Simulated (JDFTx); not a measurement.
ZrO2:

```
CELL_PARAMETERS angstrom
0.00000 2.54507 2.54507
2.54507 0.00000 2.54507
2.54507 2.54507 0.00000
ATOMIC_POSITIONS crystal
Zr 0.00000 0.00000 0.00000
O 0.75000 0.75000 0.75000
O 0.25000 0.25000 0.25000
```

Measurements of this composition are mostly on another form, of space group No. 14.

```yaml
Program: JDFTx 1.7.0 (patched build)
Task: relaxation of cell and atoms
Functional: LDA
Potentials_or_basis: PseudoDojo-SR-LDA-0.4.1-standard
Cutoff: 1143 eV
Density_cutoff: 9143 eV
k_mesh: 9 × 9 × 9
Occupations: fermi-dirac, width 0.05 eV
Spin: no spin polarisation
```

At the start: pressure -9.8 GPa; volume 10.99 Å³/atom.

Task: Where does the relaxation end?

Result: Over 5 steps the energy falls by 13.3 meV/atom and the volume is 10.57 Å³/atom (-3.8 %); space group Fm-3m (No. 225, to 0.05 Å).

The path:
| step | energy change (eV) | largest force (eV/Å) | pressure (GPa) | volume (Å³) |
| --- | --- | --- | --- | --- |
| 1 | 0.0000 | 0.0000 | -9.80 | 32.97 |
| 2 | -0.0113 | 0.0000 | -8.39 | 32.77 |
| 3 | -0.0400 | 0.0000 | 0.17 | 31.69 |
| 4 | -0.0400 | 0.0000 | 0.00 | 31.71 |
| 5 | -0.0400 | 0.0000 | 0.00 | 31.71 |

Final structure:
```cif
data_structure
_symmetry_space_group_name_H-M 'P 1'
_symmetry_Int_Tables_number 1
_cell_length_a 3.5527
_cell_length_b 3.5527
_cell_length_c 3.5527
_cell_angle_alpha 60.000
_cell_angle_beta 60.000
_cell_angle_gamma 60.000
_cell_volume 31.71
loop_
_atom_site_label
_atom_site_type_symbol
_atom_site_fract_x
_atom_site_fract_y
_atom_site_fract_z
_atom_site_occupancy
Zr1 Zr 0.00000 0.00000 0.00000 1
O1 O 0.75000 0.75000 0.75000 1
O2 O 0.25000 0.25000 0.25000 1
```

Time and hardware: the LDA cell relaxation behind this (3 atoms in its input) needed 3.5 min of wall time on one thread of Arm Neoverse V1. The command was `jdftx -c 1 -i ZrO2.in -o ZrO2.out`. The host was shared with other jobs, which can slow a run.
